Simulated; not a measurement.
**Calculated electric field gradients for Ta₂O₅**

The cell is a computed structure from the Materials Project (it need not be an observed phase), taken as it stands.

```xyz
21
Lattice="6.9247 0.0000 0.0000 3.2725 6.3605 0.0000 0.1059 3.7480 6.2444" Properties=species:S:1:pos:R:3 pbc="T T T"
Ta    5.0298    6.4472    0.2174
Ta    3.5538    7.2291    6.0614
Ta    5.4029    3.8007    5.9929
Ta    3.4393    4.8982    3.2462
Ta    6.7802    5.2730    2.7849
Ta    6.8333    2.9477    0.1330
O     3.5536    9.2243    5.5875
O     3.5226    6.6031    4.2840
O     4.9434    5.8855    2.1825
O     1.9763    2.0485    0.2331
O     5.5231    8.0866    6.1726
O     3.4844    3.6498    1.8066
O     2.8192    3.8998    4.7620
O     6.9458    6.3042    1.0070
O     7.0037    6.2004    4.4749
O     4.8756    2.0166    0.0737
O     8.3775    8.1519    5.9978
O     5.3355    4.2195    4.1176
O     8.6969    5.5135    2.5576
O     6.9115    3.5263    2.0437
O     6.8409    0.9497    0.7099
```

Sites (sets of like atoms) are named by element and the number of their first atom in this list.

Level of theory: DFT, PBE, plane waves and PAW (field gradients read without the response of the frozen cores, which leaves them typically 4 to 6 % off), scalar-relativistic, 420 eV cutoff, Γ-centred 4×5×4 k-points, Fermi–Dirac smearing 0.02 eV.

V_zz is the principal component of the electric field gradient with the largest magnitude, η = (V_xx − V_yy)/V_zz and C_Q = eQV_zz/h.

181Ta: I = 7/2, Q = 3170 mb; O-17: I = 5/2, Q = -25.58 mb. Quadrupole moments are those of Pyykkö's year-2017 table.

```json
{"site": "Ta1", "atoms (order as listed)": "1", "first shell": "7 O at 1.95–2.16 Å", "V_zz (10²¹ V/m²)": "15.74", "η": "0.46", "C_Q (MHz)": "1206"}
{"site": "Ta2", "atoms (order as listed)": "2", "first shell": "7 O at 1.88–2.30 Å", "V_zz (10²¹ V/m²)": "-36.0", "η": "0.56", "C_Q (MHz)": "-2757"}
{"site": "Ta3", "atoms (order as listed)": "3", "first shell": "6 O at 1.92–2.07 Å", "V_zz (10²¹ V/m²)": "34.7", "η": "0.91", "C_Q (MHz)": "2661"}
{"site": "Ta4", "atoms (order as listed)": "4", "first shell": "6 O at 1.91–2.19 Å", "V_zz (10²¹ V/m²)": "-28.6", "η": "0.20", "C_Q (MHz)": "-2195"}
{"site": "Ta5", "atoms (order as listed)": "5", "first shell": "6 O at 1.90–2.23 Å", "V_zz (10²¹ V/m²)": "39.1", "η": "0.39", "C_Q (MHz)": "2998"}
{"site": "Ta6", "atoms (order as listed)": "6", "first shell": "7 O at 1.97–2.26 Å", "V_zz (10²¹ V/m²)": "-21.7", "η": "0.54", "C_Q (MHz)": "-1665"}
{"site": "O7", "atoms (order as listed)": "7", "first shell": "3 Ta at 2.05–2.07 Å", "V_zz (10²¹ V/m²)": "-2.10", "η": "0.56", "C_Q (MHz)": "1.30"}
{"site": "O8", "atoms (order as listed)": "8", "first shell": "2 Ta at 1.88–2.00 Å, angle 141°", "V_zz (10²¹ V/m²)": "0.97", "η": "0.69", "C_Q (MHz)": "-0.598"}
{"site": "O9", "atoms (order as listed)": "9", "first shell": "3 Ta at 2.03–2.09 Å", "V_zz (10²¹ V/m²)": "-3.91", "η": "0.23", "C_Q (MHz)": "2.42"}
{"site": "O10", "atoms (order as listed)": "10", "first shell": "3 Ta at 1.97–2.26 Å", "V_zz (10²¹ V/m²)": "-3.88", "η": "0.33", "C_Q (MHz)": "2.40"}
{"site": "O11", "atoms (order as listed)": "11", "first shell": "3 Ta at 2.00–2.16 Å; also 1 Ta at 3.30 Å", "V_zz (10²¹ V/m²)": "-4.34", "η": "0.50", "C_Q (MHz)": "2.69"}
{"site": "O12", "atoms (order as listed)": "12", "first shell": "2 Ta at 1.91–2.00 Å, angle 144°", "V_zz (10²¹ V/m²)": "1.51", "η": "0.88", "C_Q (MHz)": "-0.932"}
{"site": "O13", "atoms (order as listed)": "13", "first shell": "2 Ta at 1.92–1.95 Å, angle 150°; also 1 Ta at 2.86 Å", "V_zz (10²¹ V/m²)": "-3.67", "η": "0.80", "C_Q (MHz)": "2.27"}
{"site": "O14", "atoms (order as listed)": "14", "first shell": "3 Ta at 2.06–2.08 Å", "V_zz (10²¹ V/m²)": "-5.57", "η": "0.47", "C_Q (MHz)": "3.44"}
{"site": "O15", "atoms (order as listed)": "15", "first shell": "2 Ta at 1.94–1.97 Å, angle 164°", "V_zz (10²¹ V/m²)": "-3.61", "η": "0.90", "C_Q (MHz)": "2.23"}
{"site": "O16", "atoms (order as listed)": "16", "first shell": "3 Ta at 2.03–2.17 Å", "V_zz (10²¹ V/m²)": "-5.24", "η": "0.33", "C_Q (MHz)": "3.24"}
{"site": "O17", "atoms (order as listed)": "17", "first shell": "3 Ta at 2.03–2.30 Å", "V_zz (10²¹ V/m²)": "-3.97", "η": "0.54", "C_Q (MHz)": "2.45"}
{"site": "O18", "atoms (order as listed)": "18", "first shell": "3 Ta at 1.92–2.23 Å", "V_zz (10²¹ V/m²)": "-4.43", "η": "0.90", "C_Q (MHz)": "2.74"}
{"site": "O19", "atoms (order as listed)": "19", "first shell": "2 Ta at 1.91–1.95 Å, angle 141°; also 1 Ta at 2.95 Å", "V_zz (10²¹ V/m²)": "-4.51", "η": "0.52", "C_Q (MHz)": "2.79"}
{"site": "O20", "atoms (order as listed)": "20", "first shell": "2 Ta at 1.90–2.00 Å, angle 129°", "V_zz (10²¹ V/m²)": "3.35", "η": "0.17", "C_Q (MHz)": "-2.07"}
{"site": "O21", "atoms (order as listed)": "21", "first shell": "3 Ta at 2.03–2.09 Å", "V_zz (10²¹ V/m²)": "-2.65", "η": "0.40", "C_Q (MHz)": "1.64"}
```

At O9, O10, O11, O14 and O16 V_zz stands upright on the plane through its three neighbours (within 9°) in each case. At Ta2 V_zz points along its shortest bond, to O (within 5°). At O19 V_zz stands upright on the plane of its two bonds (within 5°).

Without spin–orbit coupling the gradients at and beside Ta can be off by some per cent, at some sites by more.

The run took 2.3 min of wall time (2.3 min of CPU time) and 1.1 GiB at its peak, on 1 thread of Intel Xeon Platinum 8259CL CPU @ 2.50GHz (Skylake/Cascade Lake) (x86_64; 16 cores open to the job, memory cap 3.0 GiB, no GPU), a shared host with a load of 0.4 a core.
